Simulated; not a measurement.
# CsO2: response to strain

Aim: deform CsO2 (equal xx and yy strain of +1 %) and compute stress, forces and field gradients with LAPW, PAW and all-electron datasets made for the crystal.

Method: DFT PBEsol, scalar-relativistic.

### Step 1. Starting point

It takes space group I4/mmm (No. 139, tetragonal). Conventional cell: a = 4.477 Å, b = 4.477 Å, c = 7.350 Å, α = 90.00°, β = 90.00°, γ = 90.00°. Cs (site symmetry 4/mmm) is surrounded by 10 O at 3.08 to 3.22 Å. O (site symmetry 4mm) has 1 O at 1.19 Å in its first shell of neighbours.

Structure file:

```xyz
3
Lattice="-2.2385 2.2385 3.6750 2.2385 -2.2385 3.6750 2.2385 2.2385 -3.6750" Properties=species:S:1:pos:R:3 pbc="T T T"
Cs    0.0000    0.0000    0.0000
O     0.0000    0.0000    3.0789
O     0.0000    0.0000    4.2711
```

Atoms are numbered in the order of the input: Cs1, O2, O3.

### Step 2. After the deformation

Space group I4/mmm before, I4/mmm after.

### Step 3. All-electron LAPW

Input file input.yaml:

```yaml
crystal:
  lattice:
    - [-2.260885, 2.260885, 3.675]
    - [2.260885, -2.260885, 3.675]
    - [2.260885, 2.260885, -3.675]
  atoms:
    - { symbol: Cs, position: [0.0, 0.0, 0.0] }
    - { symbol: O, position: [0.4189, 0.4189, 0.0] }
    - { symbol: O, position: [0.5811, 0.5811, 0.0] }
kpoints:
  mp_grid: { grid: [8, 8, 8] }
  band_path:
    path:
      - [0.0, 0.0, 0.0]
      - [0.0, 0.0, 0.5]
      - [0.25, 0.25, 0.25]
      - [0.0, 0.5, 0.0]
      - [0.0, 0.0, 0.0]
      - [0.5, 0.5, -0.5]
      - [0.3446198525, 0.6553801475, -0.3446198525]
      - [-0.3446198525, 0.3446198525, 0.3446198525]
      - [0.0, 0.0, 0.0]
    npoints: 5
scf:
  occupations: { method: fermi_dirac, width: 0.03 }
hamiltonian:
  xc: pbesol
  pseudopotentials: { kind: all_electron, lapw: { basis_error: 0.0005 } }
output:
  forces: true
  stress: true
  eigenvalues: true
```

The run is started by

```console
$ dft run input.yaml --threads 1 --pin off --max-ram 4096MiB --backend cpu --events-out ev --progress --plain --runs-dir out
```

The log of the run, cut to the lines that bear on the results:

```text
LAPW: plane waves up to 16.089 Å⁻¹, error target 5.0e-4 eV per atom; small_component_spin mean_spin; O in spheres of 0.596 Å, 8 of its electrons in bands, Dirac shells []; Cs in spheres of 0.802 Å, 45 of its electrons in bands, Dirac shells []
[...]
Pseudopotentials: kind: all_electron
Pseudopotential: Cs, LAPW, valence charge 45, Koelling and Harmon's equation, gaussian nucleus
Pseudopotential: O, LAPW, valence charge 8, Koelling and Harmon's equation, gaussian nucleus
Functional definition: PBEsol
[...]
Crystal: 3 atoms, lattice volume = 75.141 Å³
Basis set: ecut = 986.2868555291348 eV, 5271 PW (Γ), FFT grids on a1+a3, a2+a3, a3, exchange–correlation at level 2
Bands: 37, of which v1, the nominal top of the filled ones, is band 31 counted from 1 (30 counted from 0)
Symmetry: 16 space group operations
Space group: I4/mmm (ITA 139), of the structure as read, at distance tolerance 4.2e-5 Å
k-points: 59 of 512
[...]
SCF iter   1: F=—  HF=-215882.227317 eV  |F-HF|=—  |Δ(HF+E_count)|=         —  Δρ=6.45e-2  dr2=2.96e0  ethr=4.84e-3  ⟨swp⟩=2.2  Hψ=13976  notcnv=0
[...]
the basis was enlarged: its passes take 113.5 KiB over the memory plan, 1 of 1 planned eigensolver slots
[...]
SCF iter  15: F=-215881.050814 eV  HF=-215881.050814 eV  |F-HF|=9.70e-8  |Δ(HF+E_count)|=   1.52e-6  Δρ=1.55e-5  dr2=2.35e-8  ethr=1.23e-9  ⟨swp⟩=3.0  Hψ=6167  notcnv=0
[...]
NSCF: frozen V_eff on 41 k-points
SCF converged after 15 iterations
Free energy (F): -215881.050814 eV
[...]
E sigma→0 (E₀):  -215881.036961 eV
Entropy (-TS):   -0.027706 eV (-9.235 meV/atom)
Fermi energy:    6.327075 eV
[...]
--- Forces (eV/Å), atoms counted from 1 ---
  atom   1  Cs    -0.00000000    -0.00000000     0.00000000
  atom   2  O      0.00000000     0.00000000    -8.82544789
  atom   3  O     -0.00000000     0.00000000     8.82544789
[...]
--- Stress (GPa, compression-positive) ---
       -1.998597       0.000000       0.000000
        0.000000      -1.998597       0.000000
        0.000000       0.000000      19.500698
  P = ⅓ Tr σ = 5.1678 GPa (51.678 kbar)
--- Band table (eV; the first three rows and the last of 59) ---
[...]
```

It took 5.6 min on 1 thread of Intel Xeon Platinum 8259CL at 2.50GHz (Skylake/Cascade Lake), shared host; peak memory 3.5 GiB.

This run gives: pressure 5.17 GPa; no gap; largest force 8.825 eV/Å.

### Step 4. PAW on the default files

Input file input.yaml:

```yaml
crystal:
  lattice:
    - [-2.260885, 2.260885, 3.675]
    - [2.260885, -2.260885, 3.675]
    - [2.260885, 2.260885, -3.675]
  atoms:
    - { symbol: Cs, position: [0.0, 0.0, 0.0] }
    - { symbol: O, position: [0.4189, 0.4189, 0.0] }
    - { symbol: O, position: [0.5811, 0.5811, 0.0] }
kpoints:
  mp_grid: { grid: [8, 8, 8] }
scf:
  occupations: { method: fermi_dirac, width: 0.03 }
hamiltonian:
  xc: pbesol
  pseudopotentials: { kind: paw }
output:
  forces: true
  stress: true
  eigenvalues: true
  efg: { contact_densities: true }
```

The run is started by

```console
$ dft run input.yaml --threads 1 --pin off --max-ram 4096MiB --backend cpu --events-out ev --progress --plain --runs-dir out
```

The log of the run, cut to the lines that bear on the results:

```text
Cs: output.efg is read without spin–orbit coupling, which moves field gradients at and beside such atoms by some per cent and up to a factor of two; PAW files take it under magnetization.noncollinear and magnetization.spin_orbit
[...]
Pseudopotentials: kind: paw
Pseudopotential: Cs, paw, valence charge 9, recommended cutoff 420 eV (normal)
Pseudopotential: O, paw, valence charge 6, recommended cutoff 420 eV (normal)
[... 1 set-up line as earlier in the session ...]
[...]
Crystal: 3 atoms, lattice volume = 75.141 Å³
Basis set: ecut = 420 eV, 1477 PW (Γ), exchange–correlation on 72×72×72 points (8 copies of the dense FFT grid, shifted against one another)
Bands: 15, of which v1, the nominal top of the filled ones, is band 11 counted from 1 (10 counted from 0)
[... 2 set-up lines as earlier in the session ...]
k-points: 59 of 512
[...]
--- Stress (GPa, compression-positive) ---
       -1.991883      -0.000000       0.000000
       -0.000000      -1.991883       0.000000
        0.000000       0.000000      18.934108
  P = ⅓ Tr σ = 4.9834 GPa (49.834 kbar)
--- PAW observables at the nuclei: V_zz in 10²¹ V/m², potentials from the cell's mean, atoms counted from 1 ---
  atom   1  Cs V_zz =    -4.579929   η = 0.0000   by run symmetry: allowed
            electrostatic potential = -9372.569209 V   contact ρ = 1897976.823533 e/Å³
  atom   2  O  V_zz =   +18.306019   η = 0.0000   by run symmetry: allowed
            electrostatic potential = -617.945972 V   contact ρ = 2145.626602 e/Å³
  atom   3  O  V_zz =   +18.306019   η = 0.0000   by run symmetry: allowed
            electrostatic potential = -617.945972 V   contact ρ = 2145.626602 e/Å³
--- Band table (eV; the first three rows and the last of 59) ---
  k-point 0: bands = ["-22.2127", "-17.0750", "-9.1774", "-4.0058", "-4.0058", "-3.6403", "-3.1547", "-2.2316", "-2.2316", "4.2904", "4.2904", "7.2776", "8.7637", "10.4158", "10.7997"]
[...]
```

Run time: 6.2 s. Hardware: 1 thread of Intel Xeon Platinum 8259CL at 2.50GHz (Skylake/Cascade Lake), shared host; peak memory 0.49 GiB.

Result: pressure 4.98 GPa; no gap; largest force 8.595 eV/Å; Vzz Cs1 -4.58 (η = 0.00), O2 18.31 (η = 0.00) (10²¹ V/m²).

### Step 5. Datasets made for this crystal

Edit input.yaml of step 4 so:

```diff
@@ -15,3 +15,3 @@
   xc: pbesol
-  pseudopotentials: { kind: paw }
+  pseudopotentials: { kind: all_electron, datasets: crystal }
 output:
```

The run is started by

```console
$ dft run input.yaml --threads 1 --pin off --max-ram 4096MiB --backend cpu --events-out ev --progress --plain --runs-dir out
```

The log of the run, cut to the lines that bear on the results:

```text
[...]
Cs: output.efg is read without spin–orbit coupling, which moves field gradients at and beside such atoms by some per cent and up to a factor of two; PAW files take it under magnetization.noncollinear and magnetization.spin_orbit
[...]
[... 1 set-up line as earlier in the session ...]
Pseudopotential: Cs, paw, valence charge 9, recommended cutoff 980 eV (normal), Koelling and Harmon's equation, gaussian nucleus
Pseudopotential: O, paw, valence charge 6, recommended cutoff 980 eV (normal), Koelling and Harmon's equation, gaussian nucleus
[... 1 set-up line as earlier in the session ...]
[...]
Crystal: 3 atoms, lattice volume = 75.141 Å³
Basis set: ecut = 980 eV, 5263 PW (Γ), exchange–correlation on 100×100×100 points (8 copies of the dense FFT grid, shifted against one another)
Bands: 15, of which v1, the nominal top of the filled ones, is band 11 counted from 1 (10 counted from 0)
[...]
--- Stress (GPa, compression-positive) ---
       -1.998157       0.000000       0.000000
        0.000000      -1.998157       0.000000
        0.000000      -0.000000      19.502584
  P = ⅓ Tr σ = 5.1688 GPa (51.688 kbar)
--- PAW observables at the nuclei: V_zz in 10²¹ V/m², potentials from the cell's mean, atoms counted from 1 ---
  atom   1  Cs V_zz =    -4.580755   η = 0.0000   by run symmetry: allowed
            electrostatic potential = -9370.301300 V   contact ρ = 1897661.077292 e/Å³
  atom   2  O  V_zz =   +17.669763   η = 0.0000   by run symmetry: allowed
            electrostatic potential = -617.158948 V   contact ρ = 2146.140313 e/Å³
  atom   3  O  V_zz =   +17.669763   η = 0.0000   by run symmetry: allowed
            electrostatic potential = -617.158948 V   contact ρ = 2146.140313 e/Å³
--- Band table (eV; the first three rows and the last of 59) ---
  k-point 0: bands = ["-20.5228", "-15.3906", "-7.4997", "-2.3217", "-2.3217", "-1.9577", "-1.4990", "-0.5444", "-0.5444", "5.9756", "5.9756", "8.9552", "10.4462"]
[...]
```

It took 60 s on 1 thread of Intel Xeon Platinum 8259CL at 2.50GHz (Skylake/Cascade Lake), shared host; peak memory 1.4 GiB.

This run gives: pressure 5.17 GPa; no gap; largest force 8.827 eV/Å; Vzz Cs1 -4.58 (η = 0.00), O2 17.67 (η = 0.00) (10²¹ V/m²).

### Step 6. Stress and forces compared

Stress (GPa, compression positive):

```csv
method,xx,yy,zz,yz,xz,xy
LAPW,-2.00,-2.00,19.50,0.00,0.00,0.00
PAW,-1.99,-1.99,18.93,0.00,0.00,0.00
crystal datasets,-2.00,-2.00,19.50,0.00,0.00,0.00
```

Forces (eV/Å):

```
atom  LAPW x  LAPW y  LAPW z  PAW x  PAW y   PAW z  crystal datasets x  crystal datasets y  crystal datasets z
 Cs1   0.000   0.000   0.000  0.000  0.000   0.000               0.000               0.000               0.000
  O2   0.000   0.000  -8.825  0.000  0.000  -8.595               0.000               0.000              -8.827
  O3   0.000   0.000   8.825  0.000  0.000   8.595               0.000               0.000               8.827
```

```
          method  pressure (GPa)  largest force (eV/Å)  Vzz Cs1 (10²¹ V/m²)  Vzz O2 (10²¹ V/m²)  SCF cycles, by the record's count
            LAPW            5.17                 8.825                    –                   –                                 15
             PAW            4.98                 8.595                -4.58               18.31                                  6
crystal datasets            5.17                 8.827                -4.58               17.67                                 11
```

### Step 7. Summary of results

| quantity | value |
| --- | --- |
| pressure | LAPW 5.17, PAW 4.98, crystal datasets 5.17 GPa |
| largest shear or deviatoric stress (LAPW) | 14.33 GPa |

In words: The largest part of the stress beyond the pressure is 14.33 GPa in size, in the zz component; the atoms are carried along and not relaxed. No run of the undeformed cell stands beside it, so pressure and stress hold what the given cell had before the change, as far as its symmetry allows. PAW: stress within 0.57 GPa of LAPW, forces within 231 meV/Å. Crystal datasets: stress within 0.01 GPa of LAPW, forces within 2 meV/Å. Spin-orbit coupling is left out, though the cell holds Cs; in elements this heavy it can shift bands and gaps by tenths of an eV. CsO2 has an odd count of electrons, so a run without spin can force a false metal and spoil its energy.
